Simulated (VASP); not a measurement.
Crystal: LaSi2Ru3.

```
La Ru Si
1.0
     5.79927    0.00000    0.00000
    -2.89963    5.02231    0.00000
     0.00000    0.00000    3.49226
La Ru Si
1 3 2
Direct
  0.00000 0.00000 0.00000
  0.50000 0.00000 0.50000
  0.50000 0.50000 0.50000
  0.00000 0.50000 0.50000
  0.66667 0.33333 0.00000
  0.33333 0.66667 0.00000
```

The cell comes from a database or a generator and needn't be the stable form of this composition.

```yaml
Program: VASP 6.6.1
Task: single point
Functional: PBE
Potentials_or_basis: VASP PAW PBE potentials, release 64 (La, Ru_pv, Si)
Cutoff: 520 eV
k_mesh: 6 × 6 × 8
Occupations: fermi-dirac, width 0.05 eV
Spin: no spin polarisation
```

On this cell: pressure -0.6 GPa; largest force under 0.003 eV/Å; band gap on the k mesh none (metal or under the smearing width).

The same run follows on a disturbed copy (atoms moved at random, drawn with an rms of 0.05 Å):

```
La Ru Si
1.0
     5.79927    0.00000    0.00000
    -2.89963    5.02231    0.00000
     0.00000    0.00000    3.49226
La Ru Si
1 3 2
Direct
  0.01063 0.00089 0.98895
  0.49731 0.00116 0.49757
  0.49904 0.50514 0.49213
  0.99904 0.49478 0.51926
  0.66685 0.33462 0.99317
  0.33596 0.66125 0.99887
```

Problem. What does the disturbed cell give?

Solution. The energy (extrapolated to zero smearing) moves by +10.4 meV/atom; pressure -0.2 GPa; largest force 0.817 eV/Å; band gap on the k mesh none (metal or under the smearing width).

Forces in eV/Å, atoms in the order of the input:
```
La  -0.205 -0.071  0.101
Ru   0.049 -0.034 -0.086
Ru   0.509 -0.239  0.135
Ru  -0.033  0.070 -0.813
Si  -0.036 -0.060  0.552
Si  -0.285  0.335  0.111
```

Stress tensor (GPa, compression positive):
```
-0.68  0.03  0.01
 0.03 -1.01 -0.08
 0.01 -0.08  1.18
```

Cost: of two timed runs behind this (PBE single point; inputs of 6 atoms), the shorter needed 3.4 min of wall time and the longer 11 min, on one MPI rank of Intel Xeon Platinum 8488C (Sapphire Rapids). Launch command: `mpirun -np 1 vasp_std > vasp.out`. The hosts were shared with other jobs.
